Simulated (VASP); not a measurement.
SnAu:

```
CELL_PARAMETERS angstrom
4.36103 0.00000 0.00000
-2.18051 3.77676 0.00000
0.00000 0.00000 5.59400
ATOMIC_POSITIONS crystal
Sn 0.66667 0.33333 0.75000
Sn 0.33333 0.66667 0.25000
Au 0.00000 0.00000 0.50000
Au 0.00000 0.00000 0.00000
```

The cell is a database's computed one.

- Program: VASP 6.6.1
- Task: relaxation of cell and atoms
- Functional: PBEsol
- Potentials or basis: VASP PAW PBE potentials, release 64 (Sn_d, Au)
- Cutoff: 300 eV
- k mesh: 12 × 12 × 8
- Occupations: gaussian, width 0.1 eV
- Spin: no spin polarisation

At the start: pressure -2.3 GPa; volume 23.03 Å³/atom.

Q: Where does the relaxation end?

A: Over 3 steps the energy falls by 4.5 meV/atom and the volume is 22.42 Å³/atom (-2.7 %); space group P6_3/mmc (No. 194, to 0.05 Å).

The path:
```
step  energy change (eV)  largest force (eV/Å)  pressure (GPa)  volume (Å³)
   1              0.0000                0.0000           -2.27        92.14
   2             -0.0071                0.0000            1.96        87.86
   3             -0.0180                0.0000           -0.02        89.68
```

Final structure:
```
CELL_PARAMETERS angstrom
4.32373 0.00000 0.00000
-2.16186 3.74446 0.00000
0.00000 0.00000 5.53923
ATOMIC_POSITIONS crystal
Sn 0.66667 0.33333 0.75000
Sn 0.33333 0.66667 0.25000
Au 0.00000 0.00000 0.50000
Au 0.00000 0.00000 0.00000
```

Caveat: the PAW data sets were made with another functional, which shifts forces and pressure a little.

Run time: the PBEsol cell relaxation behind this (4 atoms in its input) took 2.5 min of wall time on one MPI rank of Intel Xeon Platinum 8488C (Sapphire Rapids). Launch command: `mpirun -np 1 vasp_std > vasp.out`. The host was shared with other jobs.
